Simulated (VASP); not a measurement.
## TlCl: band structure with revPBE

TlCl:

```
Tl Cl
1.0
     0.00000    3.21955    3.21955
     3.21955    0.00000    3.21955
     3.21955    3.21955    0.00000
Tl Cl
1 1
Cartesian
  0.0000 0.0000 0.0000
  3.2196 3.2196 3.2196
```

The cell comes from a database or a generator and needn't be the stable form of this composition.

| Property | Result |
| --- | --- |
| Program | VASP 6.6.1 |
| Task | band structure |
| Functional | revPBE |
| Potentials or basis | VASP PAW PBE potentials, release 64 (Tl_d, Cl) |
| Cutoff | 520 eV |
| k mesh | 7 × 7 × 7 |
| Occupations | fermi-dirac, width 0.05 eV |
| Spin | no spin polarisation |
| Further INCAR settings | ALGO = Normal; EDIFF = 1e-06; NBANDS = 17 |

```yaml
Pressure: 2.1 GPa
Band_gap_on_the_k_mesh: 2.88 eV, direct
Band_gap_along_the_path: 2.59 eV, direct
```

Levels at the corners of the path, in eV from the valence-band top:
```tsv
point	band 8	band 9	band 10	band 11	band 12	band 13
Γ	-1.82	-1.82	-1.82	6.98	6.98	6.98
X	-2.99	-2.26	-2.26	5.14	6.32	6.32
X	-2.99	-2.26	-2.26	5.14	6.32	6.32
W	-2.63	-2.63	-0.92	4.52	5.20	5.20
W	-2.63	-2.63	-0.92	4.52	5.20	5.20
K	-2.78	-2.03	-1.32	4.52	5.12	5.66
K	-2.78	-2.03	-1.32	4.52	5.12	5.66
Γ	-1.82	-1.82	-1.82	6.98	6.98	6.98
Γ	-1.82	-1.82	-1.82	6.98	6.98	6.98
L	-1.66	-1.66	0.00	2.59	4.87	4.87
L	-1.66	-1.66	0.00	2.59	4.87	4.87
U	-2.78	-2.03	-1.32	4.52	5.12	5.66
U	-2.78	-2.03	-1.32	4.52	5.12	5.66
W	-2.63	-2.63	-0.92	4.52	5.20	5.20
W	-2.63	-2.63	-0.92	4.52	5.20	5.20
L	-1.66	-1.66	0.00	2.59	4.87	4.87
L	-1.66	-1.66	0.00	2.59	4.87	4.87
K	-2.78	-2.03	-1.32	4.52	5.12	5.66
U	-2.78	-2.03	-1.32	4.52	5.12	5.66
X	-2.99	-2.26	-2.26	5.14	6.32	6.32
```

Wall time 53 s on 1 thread of Intel(R) Xeon(R) 6975P-C (Granite Rapids), with other jobs on the host, peak memory 0.21 GiB.

Caveat: the PAW data sets were made with another functional, which shifts forces and pressure a little; spin-orbit coupling is left out, which as a rule narrows the gap of such compounds by several tenths of an eV; the mesh misses the band edges, which the band path finds closer together. As with any semilocal functional, this revPBE gap is likely too small.
